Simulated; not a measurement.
The system is LuC2.

```xyz
3
Lattice="-1.7830 1.7830 3.0290 1.7830 -1.7830 3.0290 1.7830 1.7830 -3.0290" Properties=species:S:1:pos:R:3 pbc="T T T"
Lu    0.0000    0.0000    0.0000
C     0.0000    0.0000    2.3751
C     0.0000    0.0000    3.6828
```

The cell comes from a database or a generator and needn't be the stable form of this composition.

| Item | Value |
| --- | --- |
| Program | unnamed code |
| Task | relaxation of cell and atoms |
| Functional | PBEsol |
| Dispersion | D3(BJ) |
| Potentials or basis | built-in PAW |
| Cutoff | 420 eV (not typed: the program's choice for these potentials) |
| k mesh | 10 × 10 × 10 |
| Occupations | fermi-dirac, width 0.05 eV |
| Spin | no spin polarisation |

At the start: volume 12.84 Å³/atom.

Q: How do energy, volume and symmetry change on relaxing?

A: It ends after 8 steps and the volume is 12.00 Å³/atom (-6.5 %); space group I4/mmm (No. 139, to 0.05 Å).

Step by step:
```csv
step,energy change (eV),largest force (eV/Å),volume (Å³)
1,0.0000,0.0092,38.52
2,-0.0331,0.1766,34.29
3,-0.0688,0.0350,36.24
4,-0.0696,0.0158,36.06
5,-0.0696,0.0015,36.04
6,-0.0661,0.0002,36.04
7,-0.0661,0.0001,36.01
8,-0.0661,0.0001,36.01
```

Final structure:
```
Lu C
1.0
    -1.73690    1.73690    2.98391
     1.73690   -1.73690    2.98391
     1.73690    1.73690   -2.98391
Lu C
1 2
Cartesian
  0.0000 0.0000 0.0000
  0.0000 0.0000 2.3317
  0.0000 0.0000 3.6361
```

Caveat: the plane-wave basis is chosen anew once the cell has moved, so the energies of steps on either side of that aren't comparable; the pressure holds a Pulay correction of +0.3 GPa for the finite cutoff; pairwise dispersion overbinds metals, which lowers pressure and volume; the PAW data sets come from PBE, with cores solved anew for the run's functional, which leaves a small shift of forces and pressure.

The PBEsol+D3(BJ) cell relaxation behind this (3 atoms in its input) took 24 s of wall time on 2 threads of Arm Neoverse V2, with a peak memory of 0.39 GiB. Launch command: `dft run input.yaml --threads 2 --pin off --max-ram 5632MiB --backend cpu --events-out ev --progress --plain --runs-dir out`. The host was shared with other jobs. The program was a development build.
